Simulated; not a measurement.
# KH9O5: field gradients at two levels of theory

Cell: a computed structure from the Materials Project (it need not be an observed phase), atoms as given.

Space group P2_1/c (No. 14); a = 7.1575, b = 11.2938, c = 7.1721 Å, β = 99.18°.

```
site  Wyckoff  site symmetry       x       y       z
   K       4e              1  0.5684  0.8391  0.6502
  H5       4e              1  0.0341  0.9071  0.3788
  H9       4e              1  0.0927  0.9077  0.6033
 H13       4e              1  0.9219  0.7563  0.9879
 H17       4e              1  0.8626  0.8800  0.0725
 H19       4e              1  0.2379  0.9006  0.8963
 H21       4e              1  0.3367  0.0547  0.7586
 H25       4e              1  0.5430  0.1009  0.8378
 H29       4e              1  0.9833  0.5346  0.3408
 H33       4e              1  0.2375  0.7325  0.4665
 O41       4e              1  0.0930  0.8557  0.4883
 O45       4e              1  0.8195  0.8169  0.9765
 O49       4e              1  0.4603  0.0718  0.7216
 O53       4e              1  0.3235  0.8360  0.9581
 O57       4e              1  0.0842  0.0012  0.7824
```

One atom of each set is listed.

First run. Level of theory: DFT, PBE, plane waves and PAW, scalar-relativistic, 420 eV cutoff, Γ-centred 3×2×3 k-points, Fermi–Dirac smearing 0.02 eV.

```tsv
site	V_zz (10²¹ V/m²)	η
K	2.14	0.46
H5	2.50	0.13
H9	2.47	0.13
H13	3.03	0.11
H17	2.72	0.11
H19	2.61	0.15
H25	2.99	0.10
H29	4.05	0.01
H33	3.02	0.15
O41	-11.13	0.77
O45	-11.55	0.95
O49	-13.34	0.89
O53	-12.03	0.83
O57	11.97	0.06
```

Second run. The same atoms and settings, except that the functional is r2SCAN and the cutoff is 500 eV.

Question: Given the first result, estimate the second.

Answer: 

```tsv
site	V_zz	η	change of V_zz
K	2.26	0.47	+0.12
H5	2.40	0.14	-0.10
H9	2.37	0.14	-0.10
H13	2.93	0.12	-0.10
H17	2.61	0.12	-0.11
H19	2.51	0.16	-0.10
H25	2.89	0.11	-0.10
H29	3.99	0.01	-0.06
H33	2.92	0.16	-0.10
O41	-11.41	0.79	-0.28
O45	-11.98	0.93	-0.43
O49	-13.74	0.88	-0.40
O53	-12.33	0.83	-0.30
O57	12.55	0.06	+0.58
```

The largest change of V_zz is on O57, from 11.97 to 12.55. In per cent, |V_zz| changes by +5 on K, -4 to -2 on H, +2 to +5 on O (all sites that start above 0.5). The table leaves out 1 of the 15 sites, with |V_zz| up to 3.65; their tensors move by 0.09 at most along any direction. The statements above cover all sites.

The lattice is static: at room temperature water may turn and average the couplings of its hydrogen.
For the second run: The largest force is 0.6 eV/Å, so the atoms aren't at the calculated equilibrium and relaxing them would move these values.

Cost: of two timed runs behind this (inputs of 60 atoms), the shorter took 1.7 min of wall time and the longer 3.4 min, on one thread of Arm Neoverse V2. Launch command: `dft run input.yaml --threads 1 --pin off --max-ram 2560MiB --backend cpu --events-out ev --progress --plain --runs-dir out`. The hosts were shared, so the times are rough. The program was a development build.
